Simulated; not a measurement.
## Polymorphs of Os

Method: DFT PBE, scalar-relativistic, plane waves, PAW. Settings: cutoff 420 eV, Γ-centred meshes no coarser than 0.19 Å⁻¹ for metals and 0.3 Å⁻¹ for insulators (2π included), Gaussian smearing.

These are static lattice energies at zero pressure. The comparison covers the computed candidates alone. The k mesh leaves about 4 meV/atom of noise in metals. Spin–orbit coupling is left out. No run is spin-polarised.

```tsv
#	started from	space group	atoms	V (Å³/atom)	ΔE (meV/atom)	gap on mesh (eV)
1	database cell	P6_3/mmc (No. 194)	2	14.3	0	0.00
2	samarium (9R) type	R-3m (No. 166)	3	14.3	44	0.00
3	dhcp type	P6_3/mmc (No. 194)	4	14.3	98	0.00
4	database cell	Fm-3m (No. 225)	1	14.3	135	0.00
5	database cell	P2_1/c (No. 14)	8	14.8	229	0.00
6	sites of a reported C cell, changed	R-3m (No. 166)	4	14.7	259	0.00
7	omega type	P6/mmm (No. 191)	3	14.7	350	0.00
8	sites of a reported Ga cell, changed	Cmcm (No. 63)	2	15.4	369	0.00
9	a random cell	I4/mcm (No. 140)	4	15.5	435	0.00
10	alpha-gallium type, changed	I4/mmm (No. 139)	2	16.1	517	0.00
11	sites of a reported O cell, changed	R-3m (No. 166)	2	15.2	581	0.00
12	beta-tungsten (A15) type	Pm-3n (No. 223)	8	14.8	625	0.00
13	black phosphorus type, changed	Cmce (No. 64)	4	15.5	804	0.00
14	bcc type	Im-3m (No. 229)	1	14.8	885	0.00
15	sites of a reported C cell, changed	P6_3mc (No. 186)	4	17.4	1034	0.00
16	alpha-boron type	R-3m (No. 166)	12	19.9	1097	0.00
17	simple hexagonal type	P6/mmm (No. 191)	1	15.8	1155	0.00
18	beta-tin type	I4_1/amd (No. 141)	2	16.2	1200	0.00
19	diamond type	Fd-3m (No. 227)	2	21.4	1293	0.00
20	lonsdaleite type	P6_3/mmc (No. 194)	4	21.4	1310	0.00
21	simple cubic type	Pm-3m (No. 221)	1	16.7	1534	0.00
22	graphite type, changed	P6_3/mmc (No. 194)	4	18.8	1776	0.00
23	a random cell	Fmmm (No. 69)	3	18.5	1986	0.00
```

The lowest structure: Space group P6_3/mmc (No. 194), hexagonal, a = 2.754 Å, c = 4.346 Å. Around Os lie 12 Os at 2.69–2.75 Å.

```xyz
2
Lattice="2.7544 0.0000 0.0000 -1.3772 2.3854 0.0000 0.0000 0.0000 4.3457" Properties=species:S:1:pos:R:3 pbc="T T T"
Os    1.3772    0.7951    1.0864
Os    0.0000    1.5903    3.2593
```

The second: Space group R-3m (No. 166), trigonal, a = 2.748 Å, c = 19.689 Å. Os on Wyckoff site a (1 atom of the primitive cell) is coordinated by 12 Os at 2.73–2.75 Å; Os on Wyckoff site c (2 atoms of the primitive cell) has 12 Os at 2.65–2.75 Å.

Timing: 38 of the runs behind this (PBE cell relaxation) took 4.8 s to 7.1 min of wall time each (median 49 s), on 1 to 4 threads of various AMD EPYC, Arm Neoverse and Intel Xeon processors (where recorded). Some hosts were shared, and the program was a development build.
